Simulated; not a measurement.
## VW$_{11}$S$_{24}$: course of a relaxation

The calculation used DFT PBE+D3(BJ), scalar-relativistic, plane waves, PAW. Settings: 420 eV cutoff, 2×2×2 k-mesh, Gaussian smearing of 0.01 eV, collinear spin.

What was changed: V on a W site (Wyckoff letter c), charge +1, atoms relaxed at the host's cell.

Spin-orbit coupling is left out, which matters for the bands and energies of heavy elements.

In a supercell of 36 atoms the defect feels its periodic images, and the cell reads as a metal on the mesh, so a level in the gap can't be told from a carrier in the bands.

Command:

```bash
dft run input.yaml --threads 4 --pin off --max-ram 10240MiB --backend cpu --events-out ev --progress --plain --runs-dir out
```

Input:

```yaml
crystal:
  lattice:
    - [0.0, -10.9455796992, 0.0]
    - [9.4791500786, 5.4727898496, 0.0]
    - [0.0, 0.0, 16.939467204]
  atoms:
    - { symbol: V, position: [0.6670871222, 0.1686586246, -0.0011864344], spin: 2.0 }
    - { symbol: W, position: [0.3336058369, 1.0004913301, -0.0002620946] }
    - { symbol: W, position: [0.5001292996, 0.3333420371, -0.0002486893] }
    - { symbol: W, position: [0.1665589842, 0.166860808, -0.0003040135] }
    - { symbol: W, position: [0.8330270343, 0.0001759019, -0.0002565493] }
    - { symbol: W, position: [0.6665979531, 0.6669399136, -0.0002491593] }
    - { symbol: W, position: [0.3335044755, 0.5002473166, -0.0002492978] }
    - { symbol: W, position: [-0.0001809549, 0.3336712715, -0.0002550839] }
    - { symbol: W, position: [0.500355557, 0.8338716474, -0.0003188378] }
    - { symbol: W, position: [0.1667478476, 0.66688359, -0.0002688104] }
    - { symbol: W, position: [0.8333057209, 0.4999140354, -0.000194962] }
    - { symbol: W, position: [-2.36347e-05, 0.833734696, -0.0002665288] }
    - { symbol: S, position: [0.8309346023, 0.3317344797, 0.9078748774] }
    - { symbol: S, position: [0.5055496844, 0.165391654, 0.9086666831] }
    - { symbol: S, position: [0.6667396309, 0.4999921294, 0.9067128047] }
    - { symbol: S, position: [0.3335642825, 0.3333840917, 0.9065838556] }
    - { symbol: S, position: [-0.0003932417, 0.1669608918, 0.9066952179] }
    - { symbol: S, position: [0.8331192835, 0.8337806057, 0.9065532124] }
    - { symbol: S, position: [0.5002083071, 0.6672776465, 0.9065186095] }
    - { symbol: S, position: [0.1664312933, 0.5001117474, 0.9065922121] }
    - { symbol: S, position: [0.6651087971, 0.0049306946, 0.9082614102] }
    - { symbol: S, position: [0.3336742749, 0.8339228705, 0.9066796286] }
    - { symbol: S, position: [-0.0002046669, 0.6665768888, 0.906671664] }
    - { symbol: S, position: [0.1670154407, 0.0004535277, 0.9065529177] }
    - { symbol: S, position: [0.8262310332, 0.3260777865, 0.0919757603] }
    - { symbol: S, position: [0.504008108, 0.1671388709, 0.0904095272] }
    - { symbol: S, position: [0.6666446373, 0.4999617266, 0.0928155808] }
    - { symbol: S, position: [0.333548195, 0.3333721945, 0.0928773419] }
    - { symbol: S, position: [-0.0003580814, 0.1669073256, 0.0927639628] }
    - { symbol: S, position: [0.8331488049, 0.8338183585, 0.0929278213] }
    - { symbol: S, position: [0.5002222686, 0.6673487801, 0.0929458196] }
    - { symbol: S, position: [0.1665212417, 0.5001487238, 0.0929155435] }
    - { symbol: S, position: [0.6683296807, 0.0072292612, 0.0890144218] }
    - { symbol: S, position: [0.3337537075, 0.8339461828, 0.0927254405] }
    - { symbol: S, position: [-9.54999e-05, 0.6667158817, 0.0928822298] }
    - { symbol: S, position: [0.166980027, 0.0004617606, 0.0928842479] }
  host:
    lattice:
      - [3.1597166929, 0.0, 0.0]
      - [-1.5798583464, 2.7363949248, 0.0]
      - [0.0, 0.0, 16.939467204]
    atoms:
      - { symbol: W, position: [0.3333333333, 0.6666666667, 0.0] }
      - { symbol: S, position: [0.6666666667, 0.3333333333, 0.9069626206] }
      - { symbol: S, position: [0.6666666667, 0.3333333333, 0.0930373794] }
total_charge: 1
basis:
  ecutwfc: 420
  xc_grid: 2
kpoints:
  mp_grid: { grid: [2, 2, 2], shift: [0.0, 0.0, 0.0] }
hamiltonian:
  xc: pbe
  dispersion: d3bj
scf:
  occupations: { method: gaussian, width: 0.01 }
output:
  forces: true
  stress: false
  eigenvalues: true
  populations: true
  charged_corrections:
    defect_position: [0.66666667, 0.16666667, 0.0]
    epsilon: [[5.6102, 0.0, 0.0], [0.0, 5.6102, 0.0], [0.0, 0.0, 1.4325]]
  write_density: true
  write_potential: true
  elf: true
  volumetric_format: npy
magnetization:
  spin_polarized: true
relax:
  adjacent_minimum: "off"
  f_tol: 0.025
  max_steps: 45
```

F is the free energy.

Steps:

```tsv
step	F − F(1) (eV)	largest force component (eV/Å)
1	0.0000	0.539
2	-0.0295	0.291
3	-0.0575	0.023
4	-0.0575	0.023
```

Relaxed structure:

```
CELL_PARAMETERS angstrom
0.00000 -10.94558 0.00000
9.47915 5.47279 0.00000
0.00000 0.00000 16.93947
ATOMIC_POSITIONS crystal
V 0.66668 0.16699 0.99964
W 0.33268 0.00067 0.99966
W 0.49903 0.33337 0.99966
W 0.16565 0.16702 0.99964
W 0.83302 0.99928 0.99964
W 0.66672 0.66595 0.99966
W 0.33338 0.50036 0.99967
W 0.00075 0.33471 0.99964
W 0.50037 0.83295 0.99964
W 0.16776 0.66806 0.99966
W 0.83440 0.50107 0.99965
W 0.00005 0.83368 0.99966
S 0.83097 0.33131 0.90886
S 0.50240 0.16703 0.90888
S 0.66671 0.49931 0.90653
S 0.33257 0.33348 0.90651
S 0.99897 0.16701 0.90652
S 0.83315 0.83285 0.90650
S 0.50029 0.66642 0.90650
S 0.16727 0.50117 0.90650
S 0.66669 0.00268 0.90885
S 0.33441 0.83471 0.90654
S 0.00086 0.66759 0.90650
S 0.16615 0.00059 0.90651
S 0.83100 0.33130 0.09039
S 0.50243 0.16701 0.09043
S 0.66671 0.49929 0.09278
S 0.33254 0.33344 0.09281
S 0.99897 0.16701 0.09275
S 0.83313 0.83287 0.09281
S 0.50030 0.66644 0.09282
S 0.16726 0.50115 0.09282
S 0.66670 0.00269 0.09041
S 0.33444 0.83473 0.09277
S 0.00084 0.66759 0.09282
S 0.16615 0.00063 0.09281
```

The run converged. Time: 4.1 min on 4 threads of AMD EPYC 9R45 96-Core Processor (Zen 5), with other jobs on the host, peak memory 8.2 GiB.